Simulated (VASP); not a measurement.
Write the native input for VASP 6.6.1 that does the following.

* Task: relaxation of cell and atoms
* Functional: PBEsol
* Dispersion: D3
* Potentials or basis: VASP PAW PBE potentials, release 64 (Hf_pv, S)
* Cutoff: 600 eV
* k mesh: 8 × 8 × 5
* Occupations: fermi-dirac, width 0.05 eV
* Spin: no spin polarisation
* Further INCAR settings: ALGO = Normal; EDIFF = 1e-06; IBRION = 2; EDIFFG = -0.005; NSW = 60; ISIF = 3

The structure of HfS2 lies in POSCAR:

```
HfS2
1.0
    3.6396641800      0.0000000000      0.0000000000
   -1.8198320900      3.1520416411      0.0000000000
    0.0000000000      0.0000000000      6.0555624700
Hf S
1 2
Direct
    0.0000000000      0.0000000000      0.0000000000
    0.3333333333      0.6666666667      0.2360479500
    0.6666666667      0.3333333333      0.7639520500
```

The cell is a database's computed one.

The input as run:

INCAR

```
SYSTEM = HfS2
PREC = Accurate
ENCUT = 600
EDIFF = 1E-6
ISMEAR = -1
SIGMA = 0.05
LREAL = .False.
LASPH = .True.
NELM = 80
ALGO = Normal
ISIF = 3
LWAVE = .False.
LCHARG = .False.
GGA = PS
IVDW = 11
IBRION = 2
NSW = 60
EDIFFG = -0.005
```

KPOINTS

```
Automatic mesh
0
Gamma
  8 8 5
  0 0 0
```

Potentials or basis: VASP PAW PBE potentials, release 64 (Hf_pv, S).

The run is started by

```sh
$ cat potpaw_PBE.64/Hf_pv/POTCAR potpaw_PBE.64/S/POTCAR > POTCAR
$ mpirun -np 1 vasp_std > vasp.out
```

Results of the run:

* Relaxed volume: 20.80 Å³/atom
* Relaxed cell: a = 3.569 Å, b = 3.569 Å, c = 5.656 Å, α = 90.00°, β = 90.00°, γ = 120.00°
* Space group after relaxing (to 0.05 Å): P-3m1 (No. 164)
* Energy gained by relaxing: 21.7 meV/atom
* Ionic steps: 15
* Pressure after relaxing: 0.0 GPa
* Band gap on the k mesh: 0.67 eV, indirect (least direct gap 1.68 eV)
* Dispersion energy per atom: -0.187 eV

Caveat: the PAW data sets were made with another functional, which shifts forces and pressure a little; spin-orbit coupling is left out, which moves the levels of the heavy elements; an odd mesh through Γ misses points on the zone boundary, where band edges often lie.

It took 2.8 min on 1 thread of Intel(R) Xeon(R) 6975P-C (Granite Rapids), on a shared host, peak memory 0.24 GiB.
